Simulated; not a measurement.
## CuO (Tenorite) under changes of volume

One of the cells (10.135 Å³/atom); the others are scaled copies at fixed shape and fractional positions:

```
CELL_PARAMETERS angstrom
2.34185 -1.71130 0.00000
2.34185 1.71130 0.00000
-0.85003 0.00000 5.05787
ATOMIC_POSITIONS crystal
Cu 0.50000 0.00000 0.50000
Cu 0.00000 0.50000 0.00000
O 0.41840 0.58160 0.75000
O 0.58160 0.41840 0.25000
```

```yaml
Program: an electronic-structure code
Functional: r2SCAN
Dispersion: D4
Potentials_or_basis: built-in PAW
Cutoff: "500 eV (not typed: the program's choice for these potentials)"
k_mesh: 10 × 10 × 5
Occupations: fermi-dirac, width 0.05 eV
Spin: no spin polarisation
```

| volume (Å³/atom) | energy over the lowest point (meV/atom) | pressure (GPa) | largest force (eV/Å) |
| --- | --- | --- | --- |
| 9.527 | 13.13 | 9.9 | 0.069 |
| 9.730 | 3.73 | 5.1 | 0.147 |
| 9.932 | 0.00 | 0.9 | 0.219 |
| 10.135 | 1.34 | -2.9 | 0.284 |
| 10.338 | 7.19 | -6.3 | 0.345 |
| 10.540 | 17.07 | -9.3 | 0.400 |
| 10.743 | ? | ? | ? |

What does the run at 10.743 Å³/atom give?

Energy over the lowest point 30.54 meV/atom; pressure -11.9 GPa; largest force 0.451 eV/Å.

Worked out: A Birch-Murnaghan fit of order 3 (a polynomial in V^(-2/3)) to the other rows has its minimum at 9.98 Å³/atom with B0 = V·E''(V) = 192 GPa and B' = 4.5 at fixed shape and positions, which overstates the stiffness. It gives 30.62 meV/atom at 10.743 Å³/atom, against the run's 30.54, and -dE/dV = -12.0 GPa, against -11.9.

Energies are extrapolated to zero smearing.

Caveats: the run has no spin polarisation; pairwise dispersion overbinds metals, which lowers pressure and volume; the PAW data sets come from PBE, with cores solved anew for the run's functional, which leaves a small shift of forces and pressure.

Cost: 7 timed runs behind this (r2SCAN+D4 single point; inputs of 4 atoms) took 11 to 15 s of wall time each (median 13 s), on 2 threads of Intel Xeon Platinum 8259CL (Skylake/Cascade Lake). Launch command: `dft run input.yaml --threads 2 --pin off --max-ram 5120MiB --backend cpu --events-out ev --progress --plain --runs-dir out`. The hosts were shared with other jobs. The program was a development build.
